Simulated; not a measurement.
# NiSe (Sederholmite) (P1): convergence with xc grid

Aim: find how far xc grid must go before the results for NiSe (Sederholmite) settle, at PBE. This setting moves, with any that are tied to it; all else stays.

All numbers are computed with an electronic-structure code; they aren't measurements. Logs are shortened: lines on timing, memory, paths and dates and some standing lists are left out, and cuts for length are marked.

**1. The cell of the first run**

The typed cell holds 4 atoms: a = 3.661 Å, b = 3.661 Å, c = 5.356 Å, α = 90.00°, β = 90.00°, γ = 120.00°.

The cell isn't the ideal one: atoms moved at random, drawn with an rms of 0.05 Å.

**2. With xc grid 1**

File input.yaml:

```yaml
crystal:
  lattice:
    - [3.6613, 0.0, 0.0]
    - [-1.83065, 3.1707788109, 0.0]
    - [0.0, 0.0, 5.3562]
  atoms:
    - { symbol: Se, position: [0.667001, 0.332898, 0.750563] }
    - { symbol: Se, position: [0.347393, 0.674414, 0.24629] }
    - { symbol: Ni, position: [-0.006748, -0.008329, 0.490564], spin: 1.0 }
    - { symbol: Ni, position: [0.013938, 0.00965, 0.000103], spin: 1.0 }
hamiltonian:
  xc: pbe
  pseudopotentials: { kind: paw }
magnetization:
  spin_polarized: true
kpoints:
  mp_grid: { grid: [6, 6, 4] }
scf:
  occupations: { method: gaussian, width: 0.05 }
output:
  forces: true
  stress: true
  eigenvalues: true
basis:
  xc_grid: 1
```

Potentials or basis: built-in PAW.

The run is started by

```console
$ dft run input.yaml --threads 2 --pin off --max-ram 5632MiB --backend cpu --events-out ev --progress --plain --runs-dir out
```

It took 48 s on 2 threads of AMD EPYC 7R43 (Zen 3), shared host; peak memory 0.58 GiB.

What came out:

```
Free energy            : -22618.4857 eV
Pressure               : 0.0 GPa
Largest force          : 0.302 eV/Å
Band gap on the k mesh : none (metal or under the smearing width)
Net moment             : 0.05 μB per cell
Absolute moment        : 0.44 μB per cell
Site moments           : Se +0.00; Ni +0.20, -0.16 μB
```

**3. With xc grid 2**

Edit input.yaml of step 2 so:

```diff
@@ -24,2 +24,2 @@
 basis:
-  xc_grid: 1
+  xc_grid: 2
```

Potentials or basis: built-in PAW.

The run is started by

```console
$ dft run input.yaml --threads 2 --pin off --max-ram 5632MiB --backend cpu --events-out ev --progress --plain --runs-dir out
```

It took 53 s on 2 threads of AMD EPYC 7R43 (Zen 3), shared host; peak memory 0.58 GiB.

Results:

* Free energy: -22618.4857 eV
* Pressure: 0.0 GPa
* Largest force: 0.302 eV/Å
* Band gap on the k mesh: none (metal or under the smearing width)
* Net moment: 0.05 μB per cell
* Absolute moment: 0.44 μB per cell
* Site moments: Se +0.00; Ni +0.20, -0.16 μB

**4. With xc grid 3**

Edit input.yaml of step 3 so:

```diff
@@ -24,2 +24,2 @@
 basis:
-  xc_grid: 2
+  xc_grid: 3
```

The run is started by

```console
$ dft run input.yaml --threads 2 --pin off --max-ram 5632MiB --backend cpu --events-out ev --progress --plain --runs-dir out
```

It took 57 s on 2 threads of AMD EPYC 7R43 (Zen 3), shared host; peak memory 0.57 GiB.

It converged, with:

* Free energy: -22618.4857 eV
* Pressure: 0.0 GPa
* Largest force: 0.302 eV/Å
* Band gap on the k mesh: none (metal or under the smearing width)
* Net moment: 0.05 μB per cell
* Absolute moment: 0.44 μB per cell
* Site moments: Se +0.00; Ni +0.20, -0.16 μB

**5. With xc grid 4**

Edit input.yaml of step 4 so:

```diff
@@ -24,2 +24,2 @@
 basis:
-  xc_grid: 3
+  xc_grid: 4
```

The run is started by

```console
$ dft run input.yaml --threads 2 --pin off --max-ram 5632MiB --backend cpu --events-out ev --progress --plain --runs-dir out
```

It took 54 s on 2 threads of AMD EPYC 7R43 (Zen 3), shared host; peak memory 0.6 GiB.

Results (log left out):

| Item | Value |
| --- | --- |
| Free energy | -22618.4857 eV |
| Pressure | 0.0 GPa |
| Largest force | 0.302 eV/Å |
| Band gap on the k mesh | none (metal or under the smearing width) |
| Net moment | 0.05 μB per cell |
| Absolute moment | 0.44 μB per cell |
| Site moments | Se +0.00; Ni +0.20, -0.16 μB |

**6. With xc grid 5**

Edit input.yaml of step 5 so:

```diff
@@ -24,2 +24,2 @@
 basis:
-  xc_grid: 4
+  xc_grid: 5
```

Potentials or basis: built-in PAW.

The run is started by

```console
$ dft run input.yaml --threads 2 --pin off --max-ram 5632MiB --backend cpu --events-out ev --progress --plain --runs-dir out
```

Log:

```text
Warning: RAYON_NUM_THREADS=2 ignored (pool sized by the plan → 2); use --threads N
Engine: dft, x86_64-unknown-linux-gnu
Pseudopotentials: kind: paw
Pseudopotential: Se, paw, valence charge 16, recommended cutoff 420 eV (normal), Se.paw
Pseudopotential: Ni, paw, valence charge 18, recommended cutoff 420 eV (normal), Ni.paw
Functional definition: PBE
  parameter kappa = 0.804
  parameter beta = 0.06672455060314922
  exchange = pbe_x(kappa = kappa, mu = beta*pi^2/3)
  correlation = pbe_c(beta = beta)
Crystal: 4 atoms, lattice volume = 62.181 Å³
Basis set: ecut = 420 eV, 1193 PW (Γ), exchange–correlation on 125×125×180 points (125 copies of the dense FFT grid, shifted against one another)
Bands: 42, of which v1, the nominal top of the filled ones, is band 34 counted from 1 (33 counted from 0)
Symmetry: 1 space group operations
Space group: P1 (ITA 1), of the structure as read, at distance tolerance 4.0e-5 Å
Magnetic group: BNS 1.1 (UNI 1), of the structure as read, at distance tolerance 4.0e-5 Å
k-points: 76 of 144 (time reversal used)
Non-local potential: Se, projectors of the file, l = 0: 2, l = 1: 2, l = 2: 3, l = 3: 1
Non-local potential: Ni, projectors of the file, l = 0: 3, l = 1: 2, l = 2: 3, l = 3: 1
PAW form: soft (Blöchl's): semilocal exchange-correlation on the pseudo side does not see the compensation charge
PAW one-centre angular grid: Se, 590 points (default); XC on 64 Gauss nodes
PAW one-centre angular grid: Ni, 590 points (default); XC on 64 Gauss nodes
Initial density: superposition of atomic densities (chi_scale 0.1, normalization cell)
Starting moments: Σ|m| = 2 μB on 2 of 4 sites
Initial wavefunctions: pseudopotential atomic-orbital guess
Functional: x = pbe(κ = 0.804, μ = 0.2195149727645171), c = pbe(β = 0.06672455060314922)
iter 1 solved again at ethr=1.70e-3 eV; its pass at ethr=3.10e-3 eV (dr2=1.16e0 eV) is discarded
SCF iter   1: F=—  HF=-22614.686760 eV  |F-HF|=—  |Δ(HF+E_count)|=         —  Δρ=8.19e-2 (↑4.28e-2 ↓8.19e-2)  dr2=1.16e0  dr2_m=2.03e0  M=0.528 μB ∫|m|=0.556 μB  β_m=0.30  ethr=1.70e-3  ⟨swp⟩=1.1  Hψ=29174  notcnv=0
Mixer restart at iter 1: flushing history
preconditioner: auto → Kerker (q_TF=auto, 2.769 Å⁻¹)  [metal: Δε(μ)=0.011 eV  Ē_g=8.945 eV  σ=0.050 eV  W_gap=0.12  n_scr=22 (ndim 8)  ℏωp=26.6 eV  f_vac=0.000  D(μ)=2.34/eV (n_scr^D=22)]
spin=Collinear: Kerker preconditioning applied to the charge; magnetization (m = ρ↑ − ρ↓) channel mixes plain (no charge-response kernel on spin).
SCF iter   2: F=—  HF=-22616.331136 eV  |F-HF|=—  |Δ(HF+E_count)|=    1.64e0  Δρ=6.10e-2 (↑3.11e-2 ↓6.10e-2)  dr2=8.83e-1  dr2_m=1.10e0  M=0.519 μB ∫|m|=0.528 μB  β_m=0.65  ethr=1.70e-3  ⟨swp⟩=2.0  Hψ=8260  notcnv=0
[... 16 lines left out ...]
SCF iter  19: F=—  HF=-22618.485693 eV  |F-HF|=—  |Δ(HF+E_count)|=   1.46e-6  Δρ=9.38e-5 (↑5.88e-5 ↓9.38e-5)  dr2=6.14e-7  dr2_m=3.26e-6  M=0.056 μB ∫|m|=0.433 μB  β_m=0.66  ethr=1.35e-8  ⟨swp⟩=2.0  Hψ=9532  notcnv=0  defer=476
SCF iter  20: F=—  HF=-22618.485694 eV  |F-HF|=—  |Δ(HF+E_count)|=   6.49e-7  Δρ=2.74e-5 (↑1.06e-5 ↓2.74e-5)  dr2=2.17e-7  dr2_m=1.81e-7  M=0.052 μB ∫|m|=0.438 μB  β_m=0.83  ethr=9.02e-10  ⟨swp⟩=2.0  Hψ=11515  notcnv=0  defer=476
SCF iter  21: F=—  HF=-22618.485694 eV  |F-HF|=—  |Δ(HF+E_count)|=   8.75e-8  Δρ=2.00e-5 (↑1.98e-5 ↓2.00e-5)  dr2=9.48e-9  dr2_m=2.23e-7  M=0.052 μB ∫|m|=0.437 μB  β_m=0.83  ethr=3.20e-10  ⟨swp⟩=2.0  Hψ=8503  notcnv=0  defer=476
SCF iter  22: F=—  HF=-22618.485694 eV  |F-HF|=—  |Δ(HF+E_count)|=   3.56e-8  Δρ=8.41e-6 (↑4.95e-6 ↓8.41e-6)  dr2=2.54e-8  dr2_m=1.88e-8  M=0.051 μB ∫|m|=0.438 μB  β_m=0.91  ethr=1.39e-11  ⟨swp⟩=2.9  Hψ=12370  notcnv=0  defer=476
SCF iter  23: F=—  HF=-22618.485694 eV  |F-HF|=—  |Δ(HF+E_count)|=   7.69e-9  Δρ=2.65e-6 (↑1.52e-6 ↓2.65e-6)  dr2=4.31e-9  dr2_m=1.44e-9  M=0.051 μB ∫|m|=0.439 μB  β_m=0.96  ethr=1.39e-11  ⟨swp⟩=2.0  Hψ=11587  notcnv=0  defer=476
SCF iter  24: F=-22618.485694 eV  HF=-22618.485694 eV  |F-HF|=2.11e-8  |Δ(HF+E_count)|=   2.31e-9  Δρ=3.57e-6 (↑3.57e-6 ↓3.01e-6)  dr2=2.21e-8  dr2_m=2.58e-10  M=0.051 μB ∫|m|=0.439 μB  ethr=6.33e-12  ⟨swp⟩=6.7  Hψ=24248  notcnv=0
SCF 1 converged in 24 iterations: F = -22618.485694 eV  dr2 = 2.21e-8
WARN: the starting moments were not kept: 1 of 2 ended reversed and 1 kept their direction, counting a site from 0.1 of the cell's largest site moment. The largest reversed, site 3 (counted from 0, in the order of the report's site_moments_mub), started with +1.0 μB and closes at -1.6e-1 μB in its sphere. The net magnetisation is 5.0e-2 μB in size, at most 0.1 of the 2 μB that the starting moments add up to as vectors. The SCF closed on another magnetic arrangement than the starting moments describe; that does not show which of the two is lower. To try another start: change the starting moments (crystal.atoms[].spin, magnetization.per_species, magnetization.initial_magnetization, or on a non-collinear deck that types none of these the spinor_matrix: blocks that start its atoms; where the total moment is fixed, keep their sum and leave initial_magnetization as it is; typed ones take the place of any that the run laid by itself, positive ones on a crystal's lanthanoids without a Hubbard term where scf.initial_density.shell_occupations: [] is typed); see also scf.mixing.spin_hold.
SCF converged after 24 iterations
Magnetization: 0.0506 μB (34.0253 up, 33.9747 down)
Absolute magnetization: 0.4395 μB (∫|ρ↑−ρ↓|, with the PAW one-centre terms)
Spin contamination: 0.1135 ħ² per cell (⟨S²⟩ above its minimum at these occupations)
Per-site moments (μB) at R_I (Å): [(0.002986901370825718, 1.016666602425095), (0.003178690078873367, 1.0024757306964058), (0.20141051718741682, 1.0024757306964058), (-0.16008075765222227, 1.016666602425095)]
Free energy (F): -22618.485694 eV
Harris-Foulkes:  -22618.485694 eV  (|F-HF|=2.11e-8)
Internal energy: -22618.480140 eV  (E = F + TS)
E sigma→0 (E₀):  -22618.482917 eV
Entropy (-TS):   -0.005554 eV (-1.389 meV/atom)
Fermi energy:    14.028495 eV
--- Per-component energies (eV) ---
  E_band       = -1325.021445
  E_kinetic    = 803.989981
  E_local      = -12145.498792  (includes V_loc(G=0)·N_el)
  E_nonlocal   = 97.407063
  E_hartree    = 5485.633838
  E_xc         = -376.708642
  E_vxc        = -413.541480  (∫ρ·V_xc dr)
  E_paw        = -7096.379101  (= ΣΔE_a)
  E_vpaw       = -638.652892  (= ΣTr[D̂ρ^β])
  E_aug_tail   = -0.000154  (compensation charges beyond the density's cutoff)
  E_ewald      = -9386.924332
  E_smearing   = -0.005554  (= −TS)
  E_closure    = 0.000000  (closes the sum)
  Σ components = -22618.485694   (vs F -22618.485694, Δ=0.00e0)
--- Forces (eV/Å), atoms counted from 1 ---
  atom   1  Se     0.08379672     0.04828653    -0.12728308
  atom   2  Se    -0.14592066    -0.11130083     0.01552867
  atom   3  Ni     0.09042282     0.09449015     0.27192074
  atom   4  Ni    -0.02829753    -0.03147392    -0.16016250
  max |Σ_I F_I| component: 3.84e-6 eV/Å
--- Stress (GPa, compression-positive) ---
        1.097028       0.128353       0.076910
        0.128353       0.923718       0.035189
        0.076910       0.035189      -2.018867
  P = ⅓ Tr σ = 0.0006 GPa (0.006 kbar)
--- Band table (eV; the first three rows and the last of 152) ---
  k-point 0 ↑: bands = ["-89.2105", "-89.0156", "-49.6469", "-49.6360", "-49.6116", "-49.4633", "-49.4306", "-49.4256", "-34.5265", "-34.5261", "-34.5235", "-34.5225", "-34.5194", "-34.4535", "-34.4527", "-34.4522", "-34.4486", "-34.4469", "-1.5471", "0.7142", "6.8389", "9.5677", "9.6252", "11.1424", "11.7566", "11.7684", "11.9993", "12.0066", "12.5833", "12.6851", "12.8541", "12.9288", "13.7558", "14.0613", "15.5259", "15.6140", "17.0711", "17.3542", "20.3628", "20.5818", "23.7067", "23.8885"]
  k-point 1 ↑: bands = ["-89.2105", "-89.0156", "-49.6466", "-49.6347", "-49.6116", "-49.4634", "-49.4308", "-49.4270", "-34.5265", "-34.5261", "-34.5235", "-34.5225", "-34.5194", "-34.4535", "-34.4527", "-34.4522", "-34.4486", "-34.4469", "-1.3102", "0.2339", "7.7123", "9.7606", "9.8229", "11.1112", "11.2208", "11.2732", "11.8740", "11.8824", "12.4531", "12.4801", "12.8065", "13.3552", "13.7196", "13.7868", "15.3498", "15.4124", "17.6463", "18.3887", "20.3967", "20.5542", "22.0907", "22.1808"]
  k-point 2 ↑: bands = ["-89.2105", "-89.0156", "-49.6463", "-49.6333", "-49.6116", "-49.4636", "-49.4309", "-49.4284", "-34.5265", "-34.5261", "-34.5235", "-34.5225", "-34.5194", "-34.4535", "-34.4527", "-34.4522", "-34.4486", "-34.4469", "-0.7146", "-0.5718", "9.5894", "9.7121", "10.2304", "10.3263", "10.4547", "10.4802", "12.1016", "12.1076", "12.2056", "12.2173", "12.4703", "12.7110", "14.6501", "14.6565", "14.8603", "14.8615", "18.6197", "18.7536", "20.7939", "20.8712", "20.9408", "20.9639"]
  k-point 75 ↓: bands = ["-89.2190", "-88.9583", "-49.6576", "-49.6334", "-49.6277", "-49.4081", "-49.3746", "-49.3734", "-34.5254", "-34.5246", "-34.5230", "-34.5217", "-34.5181", "-34.4522", "-34.4518", "-34.4513", "-34.4480", "-34.4456", "0.3297", "0.4506", "7.0013", "7.1106", "9.9364", "10.1493", "10.3789", "10.4955", "11.9523", "12.1554", "12.4025", "12.4946", "12.5633", "12.6545", "13.7199", "13.8515", "14.3119", "14.5051", "17.5068", "17.5634", "20.6401", "20.6970", "23.8236", "23.9559"]
```

It took 49 s on 2 threads of AMD EPYC 7R43 (Zen 3), shared host; peak memory 0.65 GiB.

What came out:

| Property | Result |
| --- | --- |
| Free energy | -22618.4857 eV |
| Pressure | 0.0 GPa |
| Largest force | 0.302 eV/Å |
| Band gap on the k mesh | none (metal or under the smearing width) |
| Net moment | 0.05 μB per cell |
| Absolute moment | 0.44 μB per cell |
| Site moments | Se +0.00; Ni +0.20, -0.16 μB |

**7. Summary**

```tsv
xc grid	energy less the tightest run, at zero smearing (meV/atom)	SCF cycles	CPU time (s)	peak memory (GiB)
1	0.00	25	92	0.58
2	0.00	24	100	0.58
3	0.00	24	110	0.57
4	0.00	24	100	0.6
5	0.00	24	95	0.65
```

Against the tightest run, the energy stays within 1 meV/atom from 1 on. The tightest run that finished is the yardstick and may itself not be fully converged.

Caveats: the starting moments weren't kept.
